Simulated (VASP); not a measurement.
Runs of VASP 6.6.1 on ZrRh. The structure is cubic, space group Pm-3m (No. 221). The conventional cell has a = 3.277 Å, b = 3.277 Å, c = 3.277 Å, α = 90.00°, β = 90.00°, γ = 90.00°. Around Zr (site symmetry m-3m) lie 8 Rh at 2.84 Å. Rh (site symmetry m-3m) has 8 Zr at 2.84 Å as nearest neighbours. 

```csv
cell,gap on the mesh (eV),pressure (GPa)
"Pm-3m, 17.59 Å³/atom",none,-3.3
"Pm-3m, 16.55 Å³/atom",none,7.9
"Pm-3m, 17.24 Å³/atom",none,0.1
"Pm-3m, 16.21 Å³/atom",none,(a)
```

Alike in all rows: task single point; level PBEsol; potentials or basis VASP PAW PBE potentials, release 64 (Zr_sv, Rh_pv); no spin polarisation; k mesh 7 × 7 × 7; cutoff (eV) 520; smearing fermi-dirac 0.05 eV.

Q: Fill in the values left out.

A: (a) 12.5.

Caveats: the PAW data sets were made with another functional, which shifts forces and pressure a little.

A k mesh can miss the band edges, and the runs leave out spin-orbit coupling on Rh, Zr.

A gap of «none» marks a metal or a gap under the smearing width.

Timing: 4 timed runs behind this (PBEsol single point; inputs of 2 atoms) took 8.7 to 12 s of wall time each, on one MPI rank of Intel Xeon Platinum 8375C (Ice Lake). Launch command: `mpirun -np 1 vasp_std > vasp.out`. The hosts were shared with other jobs.
